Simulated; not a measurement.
Take a crystal in which Ge has been replaced by Si on all its sites, with the cell rescaled by a rough guess (in some cases also distorted within its space group) and nothing relaxed:

```yaml
crystal:
  lattice:
    - [0.00000, 1.94768, 1.94768]
    - [1.94768, 0.00000, 1.94768]
    - [1.94768, 1.94768, 0.00000]
  atoms:
    - { symbol: Si, position: [0.00000, 0.00000, 0.00000] }
```

Method: DFT PBEsol, scalar-relativistic, plane waves, PAW.

Settings: cutoff 420 eV, Γ-centred mesh 18×18×18 on the computed 1-atom cell, Gaussian smearing of 0.10 eV; no spin polarisation.

**Question.** What pressure does the cell carry?

**Answer.** The pressure is -3.8 GPa (positive in compression), so the cell would contract.

**Question.** Is it a metal on this mesh?

**Answer.** Yes, a band crosses the Fermi level.

This fcc form isn't the element's structure at ambient conditions.

Timing: the PBEsol single point behind this took 3 s (wall time) on one thread (processor not recorded). Launch command: `dft run input.yaml --threads 1 --pin off --max-ram 1331MiB --backend cpu --events-out ev --progress --plain --runs-dir out`. The program was a development build.
